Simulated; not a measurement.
# ZrO2: response to strain, part 2 of 2

Aim: deform ZrO2 (zz strain of -3 %) and compute stress, forces and field gradients with LAPW, PAW and all-electron datasets made for the crystal.

DFT PBEsol; a database cell (COD). «Crystal datasets» are all-electron PAW datasets made for this crystal.

## Step 5: All-electron PAW on datasets made for the crystal

Contents of input.yaml:

```yaml
crystal:
  lattice:
    - [3.5961, 0.0, 0.0]
    - [0.0, 3.5961, 0.0]
    - [0.0, 0.0, 5.02169]
  atoms:
    - { symbol: Zr, position: [0.0, 0.0, 0.0] }
    - { symbol: Zr, position: [0.5, 0.5, 0.5] }
    - { symbol: O, position: [0.0, 0.5, 0.203] }
    - { symbol: O, position: [0.0, 0.5, 0.703] }
    - { symbol: O, position: [0.5, 0.0, 0.297] }
    - { symbol: O, position: [0.5, 0.0, 0.797] }
kpoints:
  mp_grid: { grid: [6, 6, 4] }
scf:
  occupations: { method: fermi_dirac, width: 0.01 }
hamiltonian:
  xc: pbesol
  pseudopotentials: { kind: all_electron, datasets: crystal }
output:
  forces: true
  stress: true
  eigenvalues: true
  efg: { contact_densities: true }
```

The run is started by

```
dft run input.yaml --threads 2 --pin off --max-ram 8192MiB --backend cpu --events-out ev --progress --plain --runs-dir out
```

Log:

```text
hamiltonian.pseudopotentials.datasets: crystal makes datasets for this crystal and solves the spheres of its atoms anew in each pass: cutoff 400.0 eV, the density's 1600.0 eV; for an error of 0.50 meV an atom under PBE, 3.0 meV for the cell; an energy difference from a run of another recipe may be off by several times the error for the cell, under r2SCAN by more, where some 0.1 meV an atom stays at smaller errors; O in spheres of 0.984 Å, 6 of its electrons in bands; Zr in spheres of 1.080 Å, 12 of its electrons in bands
Zr: output.efg is read without spin–orbit coupling, which moves field gradients at and beside such atoms by some per cent and up to a factor of two; PAW files take it under magnetization.noncollinear and magnetization.spin_orbit
Engine: dft
Pseudopotentials: kind: all_electron
Pseudopotential: Zr, paw, valence charge 12, recommended cutoff 400 eV (normal), Koelling and Harmon's equation, gaussian nucleus
Pseudopotential: O, paw, valence charge 6, recommended cutoff 400 eV (normal), Koelling and Harmon's equation, gaussian nucleus
Functional definition: PBEsol
  exchange = pbesol_x
  correlation = pbesol_c
Crystal: 6 atoms, lattice volume = 64.940 Å³
Basis set: ecut = 400 eV, 1181 PW (Γ), exchange–correlation on 48×48×72 points (8 copies of the dense FFT grid, shifted against one another)
Bands: 30, of which v1, the nominal top of the filled ones, is band 24 counted from 1 (23 counted from 0)
Symmetry: 16 space group operations
Space group: P42/nmc (ITA 137), of the structure as read, at distance tolerance 4.0e-5 Å
k-points: 30 of 144
Non-local potential: Zr, projectors of the file, l = 0: 2, l = 1: 2, l = 2: 1
Non-local potential: O, projectors of the file, l = 0: 1, l = 1: 2
PAW form: soft (Blöchl's): semilocal exchange-correlation on the pseudo side does not see the compensation charge
PAW one-centre angular grid: Zr, 590 points (default); XC on its mesh's 1811 points in the sphere
PAW one-centre angular grid: O, 110 points (default); XC on its mesh's 1939 points in the sphere
Initial density: superposition of atomic densities (neutral atoms: chi_scale 0, normalization atom)
Initial wavefunctions: pseudopotential atomic-orbital guess
Functional: x = pbesol(κ = 0.804, μ = 0.12345679012345678), c = pbesol(β = 0.046)
iter 1 solved again at ethr=5.74e-2 eV; its pass at ethr=1.00e-1 eV (dr2=2.76e1 eV) is discarded
SCF iter   1: F=—  HF=-203928.935820 eV  |F-HF|=—  |Δ(HF+E_count)|=         —  Δρ=2.02e-1  dr2=2.72e1  ethr=5.74e-2  ⟨swp⟩=2.0  Hψ=4394  notcnv=0
preconditioner: auto → Resta (q_TF=auto, 2.594 Å⁻¹)  ε∞=3.7  [insulator: Δε(μ)=7.152 eV  Ē_g=18.534 eV  σ=0.010 eV  W_gap=1.00  n_scr=20 (ndim 8)  ℏωp=30.6 eV  f_vac=0.000  D(μ)=0.00/eV (n_scr^D=0)  ε∞_Penn≈3.7]
iter 2 solved again at ethr=1.78e-3 eV; its pass at ethr=5.67e-2 eV (dr2=8.54e-1 eV) is discarded
SCF iter   2: F=—  HF=-203922.016581 eV  |F-HF|=—  |Δ(HF+E_count)|=    6.92e0  Δρ=5.69e-2  dr2=8.52e-1  ethr=1.78e-3  ⟨swp⟩=3.1  Hψ=4410  notcnv=0  defer=7
SCF iter   3: F=—  HF=-203921.763499 eV  |F-HF|=—  |Δ(HF+E_count)|=   2.53e-1  Δρ=2.82e-2  dr2=3.16e-1  ethr=1.77e-3  ⟨swp⟩=2.2  Hψ=1810  notcnv=0  defer=3
SCF iter   4: F=—  HF=-203921.706782 eV  |F-HF|=—  |Δ(HF+E_count)|=   5.67e-2  Δρ=5.32e-3  dr2=1.42e-2  ethr=6.58e-4  ⟨swp⟩=3.6  Hψ=1996  notcnv=0  defer=21
SCF iter   5: F=—  HF=-203921.712293 eV  |F-HF|=—  |Δ(HF+E_count)|=   5.51e-3  Δρ=1.16e-3  dr2=8.97e-4  ethr=2.95e-5  ⟨swp⟩=4.0  Hψ=2369  notcnv=0  defer=28
SCF iter   6: F=—  HF=-203921.712539 eV  |F-HF|=—  |Δ(HF+E_count)|=   2.45e-4  Δρ=3.80e-4  dr2=1.17e-4  ethr=1.87e-6  ⟨swp⟩=3.8  Hψ=2386  notcnv=0  defer=22
SCF iter   7: F=—  HF=-203921.712603 eV  |F-HF|=—  |Δ(HF+E_count)|=   6.40e-5  Δρ=6.87e-5  dr2=3.41e-6  ethr=2.44e-7  ⟨swp⟩=3.1  Hψ=1946  notcnv=0  defer=4
SCF iter   8: F=—  HF=-203921.712605 eV  |F-HF|=—  |Δ(HF+E_count)|=   2.28e-6  Δρ=2.08e-5  dr2=2.21e-7  ethr=7.10e-9  ⟨swp⟩=3.3  Hψ=2007  notcnv=0  defer=4
SCF iter   9: F=-203921.712605 eV  HF=-203921.712605 eV  |F-HF|=3.14e-9  |Δ(HF+E_count)|=   2.00e-7  Δρ=3.90e-6  dr2=9.48e-9  ethr=4.61e-10  ⟨swp⟩=3.8  Hψ=2044  notcnv=0  defer=1
SCF 1 converged in 9 iterations: F = -203921.712601 eV  dr2 = 9.48e-9
  Residual-converged pass: ⟨swp⟩=4.2  Hψ=2445  notcnv=0  max |occ|·‖R‖ = 6.5e-6 eV (tolerance 6.7e-6 eV)  dr2=1.08e-8  dr2_onsite=5.17e-9  max |Δocc| = 0.0e0
SCF converged after 9 iterations
Free energy (F): -203921.712601 eV
Harris-Foulkes:  -203921.712601 eV  (|F-HF|=3.14e-9)
Internal energy: -203921.712601 eV  (E = F + TS)
E sigma→0 (E₀):  -203921.712601 eV
Past the cutoff: the bands carry plane waves up to 1.75 times it, of which those up to 1.5 times it add -0.000120 eV an atom, each by itself; the spheres take 0.000125 eV an atom off the energy for waves past 1.75 times it
By the cutoff:   a pressure is off by up to 0.006 GPa (1.2 times the spheres' own share and the shells' term, over an atom's volume, and 0.004 GPa: a bound that held against runs at twice the plane waves)
Past the cutoffs: a stress includes 0.0018 GPa for waves and charges beyond them, in addition to the slope of what the spheres take
In the spheres:  the bands' charges fall short by 1.4e-6 e at most (sound up to 1e-3)
Fermi energy:    15.038934 eV
--- Per-component energies (eV) ---
  The terms above E_closure are by the made datasets' own strengths, without shells solved beside the bands.
--- Forces (eV/Å), atoms counted from 1 ---
  atom   1  Zr    -0.00000000     0.00000000     0.00000000
  atom   2  Zr     0.00000000     0.00000000    -0.00000000
  atom   3  O     -0.00000000     0.00000000     0.15847089
  atom   4  O     -0.00000000     0.00000000     0.15847089
  atom   5  O      0.00000000     0.00000000    -0.15847089
  atom   6  O      0.00000000     0.00000000    -0.15847089
  max |Σ_I F_I| component: 0.00e0 eV/Å
--- Stress (GPa, compression-positive) ---
        1.435116       0.000000      -0.000000
        0.000000       1.435116       0.000000
       -0.000000       0.000000      12.791371
  P = ⅓ Tr σ = 5.2205 GPa (52.205 kbar)
--- PAW observables at the nuclei: V_zz in 10²¹ V/m², potentials from the cell's mean, atoms counted from 1 ---
  atom   1  Zr V_zz =    +6.183281   η = 0.0000   by run symmetry: allowed
            electrostatic potential = -5925.274694 V   contact ρ = 489782.684551 e/Å³
  atom   2  Zr V_zz =    +6.183281   η = 0.0000   by run symmetry: allowed
            electrostatic potential = -5925.274694 V   contact ρ = 489782.684551 e/Å³
  atom   3  O  V_zz =    +1.536334   η = 0.4569   by run symmetry: allowed
            electrostatic potential = -627.951343 V   contact ρ = 2143.601539 e/Å³
  atom   4  O  V_zz =    +1.536334   η = 0.4569   by run symmetry: allowed
            electrostatic potential = -627.951343 V   contact ρ = 2143.601539 e/Å³
  atom   5  O  V_zz =    +1.536334   η = 0.4569   by run symmetry: allowed
            electrostatic potential = -627.951343 V   contact ρ = 2143.601539 e/Å³
  atom   6  O  V_zz =    +1.536334   η = 0.4569   by run symmetry: allowed
            electrostatic potential = -627.951343 V   contact ρ = 2143.601539 e/Å³
--- Band table (eV; the first three rows and the last of 30) ---
  k-point 0: bands = ["-34.1701", "-34.0994", "-12.8813", "-12.2806", "-12.2806", "-12.1039", "-12.0842", "-12.0842", "-4.6919", "-3.4966", "-2.4851", "-2.2885", "7.6824", "8.0752", "8.2676", "8.2676", "10.4368", "10.4368", "11.6489", "11.6489", "12.6643", "12.7318", "12.7318", "13.1185", "16.8580", "17.5479", "18.1920"]
  k-point 1: bands = ["-34.1598", "-34.1098", "-12.7829", "-12.2523", "-12.2523", "-12.2365", "-12.1133", "-12.1133", "-4.3864", "-3.3425", "-2.8490", "-2.4848", "8.2567", "8.4488", "8.4488", "8.7112", "9.8090", "9.8090", "11.6402", "12.1542", "12.1542", "12.1782", "12.7925", "12.7925", "17.0427", "17.8328", "18.0997"]
  k-point 2: bands = ["-34.1348", "-34.1348", "-12.5264", "-12.5264", "-12.1882", "-12.1882", "-12.1783", "-12.1783", "-3.6405", "-3.6405", "-2.9391", "-2.9391", "8.9358", "8.9358", "9.0407", "9.0407", "9.7666", "9.7666", "10.3145", "10.3145", "12.4965", "12.4965", "12.8527", "12.8527", "17.5311", "17.5311", "18.3135"]
  k-point 29: bands = ["-34.0983", "-34.0983", "-12.6677", "-12.6677", "-12.6677", "-12.6677", "-12.2863", "-12.2863", "-2.7406", "-2.7406", "-2.7406", "-2.7406", "8.5649", "8.5649", "8.9627", "8.9627", "11.1609", "11.1609", "11.1609", "11.1609", "11.3957", "11.3957", "12.8292", "12.8292", "18.1241", "18.1241", "18.7738"]
```

Wall time 8.9 s (2 threads of Arm Neoverse V1, shared host); peak memory 0.59 GiB.

Result: pressure 5.22 GPa; gap on the k mesh 3.66 eV; largest force 0.158 eV/Å; Vzz Zr1 6.18 (η = 0.00), O3 1.54 (η = 0.46) (10²¹ V/m²).

## Step 6: Stress and forces compared

Stress (GPa, compression positive):

```tsv
method	xx	yy	zz	yz	xz	xy
LAPW	1.43	1.43	12.79	0.00	0.00	0.00
PAW	1.48	1.48	12.79	0.00	0.00	0.00
crystal datasets	1.44	1.44	12.79	0.00	0.00	0.00
```

Forces (eV/Å):

```tsv
atom	LAPW x	LAPW y	LAPW z	PAW x	PAW y	PAW z	crystal datasets x	crystal datasets y	crystal datasets z
Zr1	0.000	0.000	0.000	0.000	0.000	0.000	0.000	0.000	0.000
Zr2	0.000	0.000	0.000	0.000	0.000	0.000	0.000	0.000	0.000
O3	0.000	0.000	0.158	0.000	0.000	0.163	0.000	0.000	0.158
O4	0.000	0.000	0.158	0.000	0.000	0.163	0.000	0.000	0.158
O5	0.000	0.000	-0.158	0.000	0.000	-0.163	0.000	0.000	-0.158
O6	0.000	0.000	-0.158	0.000	0.000	-0.163	0.000	0.000	-0.158
```

| method | pressure (GPa) | gap on the k mesh (eV) | largest force (eV/Å) | Vzz Zr1 (10²¹ V/m²) | Vzz O3 (10²¹ V/m²) | SCF cycles, all passes |
| --- | --- | --- | --- | --- | --- | --- |
| LAPW | 5.22 | 3.66 | 0.158 | – | – | 10 |
| PAW | 5.25 | 3.66 | 0.163 | 6.13 | 1.54 | 6 |
| crystal datasets | 5.22 | 3.66 | 0.158 | 6.18 | 1.54 | 9 |

## Step 7: Summary of results

What follows sums up all 2 parts.

| quantity | value |
| --- | --- |
| pressure | LAPW 5.22, PAW 5.25, crystal datasets 5.22 GPa |
| largest shear or deviatoric stress (LAPW) | 7.57 GPa |

In words: The largest part of the stress beyond the pressure is 7.57 GPa in size, in the zz component; the atoms are carried along and not relaxed. No run of the undeformed cell stands beside it, so the pressure holds what the given cell had before the change. PAW: stress within 0.05 GPa of LAPW, forces within 4 meV/Å. Crystal datasets: stress within 0.01 GPa of LAPW, forces within 1 meV/Å.
